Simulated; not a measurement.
Input and command of a plane-wave DFT calculation:

```yaml
crystal:
  lattice:
    - [4.2867465255, 0.0, 0.0]
    - [0.0, 3.9834389883, 0.0]
    - [0.0, 0.0, 3.9834389883]
  atoms:
    - { symbol: Sr, position: [0.5, 0.5, 0.5] }
    - { symbol: Cd, position: [0.0, 0.0, 0.0] }
basis:
  ecutwfc: 500
kpoints:
  mp_grid: { grid: [14, 14, 14] }
hamiltonian:
  xc: r2scan
scf:
  occupations: { method: gaussian, width: 0.1 }
output:
  forces: true
  stress: true
  eigenvalues: true
relax:
  adjacent_minimum: "off"
  f_tol: 0.008
  max_steps: 40
  cell: { stress_tol: 0.015, fix: [a, angles] }
```

```bash
dft run input.yaml --threads 1 --pin off --max-ram 2560MiB --backend cpu --events-out ev --progress --plain --runs-dir out
```

Processor: AMD EPYC 7R43 64-Core Processor (Zen 3), 1 thread, on a host shared with other jobs.

Problem. Estimate time, memory and problem size.

Solution. About 110 s on 1 thread of AMD EPYC 7R43 64-Core Processor (Zen 3), on a shared host, peak memory 0.84 GiB. It solves 19 bands at 288 k points (the mesh reduced by symmetry) with about 1703 plane waves (on the last cell), in 25 SCF iterations over 4 ionic steps.
